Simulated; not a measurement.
All numbers below come from DFT PBE, scalar-relativistic, plane waves, PAW. Settings: cutoff 420 eV, Γ-centred meshes spaced at most about 0.3 Å⁻¹, and about 0.25 Å⁻¹ or finer for metals (2π included), Gaussian smearing. No spin polarisation.

All energies are static (0 K, no zero-point motion).

Compare these two cells of PtI₃, each relaxed at this level.

A.

```cif
data_structure
_symmetry_space_group_name_H-M 'Pm-3m'
_symmetry_Int_Tables_number 221
_cell_length_a 5.5350
_cell_length_b 5.5350
_cell_length_c 5.5350
_cell_angle_alpha 90.000
_cell_angle_beta 90.000
_cell_angle_gamma 90.000
_cell_volume 169.57
loop_
_atom_site_label
_atom_site_type_symbol
_atom_site_symmetry_multiplicity
_atom_site_Wyckoff_symbol
_atom_site_fract_x
_atom_site_fract_y
_atom_site_fract_z
_atom_site_occupancy
Pt1 Pt 1 a 0.00000 0.00000 0.00000 1
I1 I 3 d 0.50000 0.00000 0.00000 1
```

B.

```cif
data_structure
_symmetry_space_group_name_H-M 'C2/c'
_symmetry_Int_Tables_number 15
_cell_length_a 7.2027
_cell_length_b 12.3159
_cell_length_c 13.5692
_cell_angle_alpha 90.000
_cell_angle_beta 101.556
_cell_angle_gamma 90.000
_cell_volume 1179.30
loop_
_atom_site_label
_atom_site_type_symbol
_atom_site_symmetry_multiplicity
_atom_site_Wyckoff_symbol
_atom_site_fract_x
_atom_site_fract_y
_atom_site_fract_z
_atom_site_occupancy
Pt1 Pt 4 e 0.50000 0.59713 0.25000 1
Pt2 Pt 4 d 0.25000 0.25000 0.50000 1
I1 I 8 f 0.87213 0.93959 0.35866 1
I2 I 8 f 0.58844 0.24520 0.61988 1
I3 I 8 f 0.33743 0.89832 0.87624 1
```

Question: Which is lower in energy, and by how much?

Answer: B is lower, by 285 meV/atom. A has the ReO3 type, space group Pm-3m (No. 221), 42.4 Å³/atom and no gap on its mesh; B has space group C2/c (No. 15), 36.9 Å³/atom and a gap of 0.31 eV. Counting I atoms around Pt (those within 1.25 times the shortest such distance or 1.15 times the sum of covalent radii; a plus sign parts nearer from farther groups; a slash parts the counts of unlike sites), A has Pt 6 and B has Pt 4+2/6. The denser one is the lower, and pressure would at first widen the difference. Origin: A, invented; B, reached from a Materials Project cell.

These runs have no spin–orbit coupling, which can matter for I and Pt. Kohn–Sham gaps at this level usually fall short of measured ones. The missing spin–orbit coupling can work the other way here. In Pm-3m an odd number of electrons in the primitive cell allows no gap without spin; a larger cell or a magnetic state could open one. A magnetic state wasn't ruled out in cells without spin, among them Pm-3m. Cells relaxed within their symmetry can be saddle points.
